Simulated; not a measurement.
# CaF2 with Sn replacing Ca: gradients before and after relaxing the atoms

Start: a supercell of CaF2 (fluorite type, Fm-3m) built from a measured structure from the Crystallography Open Database (COD), with all atoms left at the host's positions.

Space group Fm-3m (No. 225); a = 10.9240 Å.

```
site  Wyckoff  site symmetry       x       y       z
  Sn       4a           m-3m  0.0000  0.0000  0.0000
 Ca2      24d           m.mm  0.2500  0.2500  0.0000
 Ca8       4b           m-3m  0.5000  0.5000  0.5000
  F9      32f            .3m  0.1250  0.1250  0.1250
 F12      32f            .3m  0.6250  0.3750  0.3750
```

One atom of each set is listed; the run and its k-mesh use a cell of 24 atoms with edges of 7.72, 7.72, 7.72 Å.

Level of theory: DFT, PBE, plane waves and PAW, scalar-relativistic, 420 eV cutoff, Γ-centred 3×3×3 k-points, Fermi–Dirac smearing 0.01 eV.

The largest force at the start is 0.84 eV/Å. Relaxing the ions at fixed cell moves them by 0.081 Å at most (atom 24, F) and 0.048 Å rms. End positions:

Sn (0.0000, 0.0000, 0.0000)
Ca2 (0.2500, 0.2500, 0.0000)
Ca8 (0.5000, 0.5000, 0.5000)
F9 (0.1293, 0.1293, 0.1293)
F12 (0.6243, 0.3757, 0.3757)

```csv
site,moved (Å),first shell before,first shell after,V_zz before (10²¹ V/m²),η before
Sn,0.000,8 F at 2.37 Å,8 F at 2.45 Å,0.00,–
Ca2,0.000,8 F at 2.37 Å,8 F at 2.34–2.37 Å,0.081,0.14
F9,0.081,"1 Sn at 2.37 Å, 3 Ca at 2.37 Å","3 Ca at 2.34 Å, 1 Sn at 2.45 Å",0.61,0.00
F12,0.013,4 Ca at 2.37 Å,4 Ca at 2.35–2.37 Å,0.004,0.00
```

Question: What are V_zz and η after the relaxation?

Answer: 

```json
{"site": "Sn", "V_zz after": "0.00", "η after": "–", "change of V_zz": "0.00"}
{"site": "Ca2", "V_zz after": "-0.37", "η after": "0.05", "change of V_zz": "-0.45"}
{"site": "F9", "V_zz after": "0.88", "η after": "0.00", "change of V_zz": "+0.27"}
{"site": "F12", "V_zz after": "-0.27", "η after": "0.00", "change of V_zz": "-0.27"}
```

The largest change of V_zz is on Ca2, from 0.081 to -0.37. In per cent, |V_zz| changes by +44 on F (all sites that start above 0.5). V_zz changes sign on Ca2 (same axis). Other sites without a gradient aren't listed.

The defect repeats with the cell of 24 atoms, so it feels its images: sites between two images don't show the values beside a lone defect, and zeros or small values of η there can come from the images' arrangement. Without spin–orbit coupling (the program notes it for Sn) the gradients can shift by some per cent, and by up to a factor of two, as the program warns.
Before: The cell keeps the host's lattice, where the PBE pressure is 5 GPa. The neighbours have not yet relaxed around the defect (largest force 0.84 eV/Å), so a real crystal will differ.
After: The relaxation keeps the site symmetry m-3m of the start, so the impurity can't leave its site; a start off the site could end lower.

Cost: of two timed runs behind this (inputs of 24 atoms), the shorter took 20 s of wall time and the longer 41 s, on one thread of Arm Neoverse V2. Launch command: `dft run input.yaml --threads 1 --pin off --max-ram 2560MiB --backend cpu --events-out ev --progress --plain --runs-dir out`. The machines were shared, and the program was a development build.
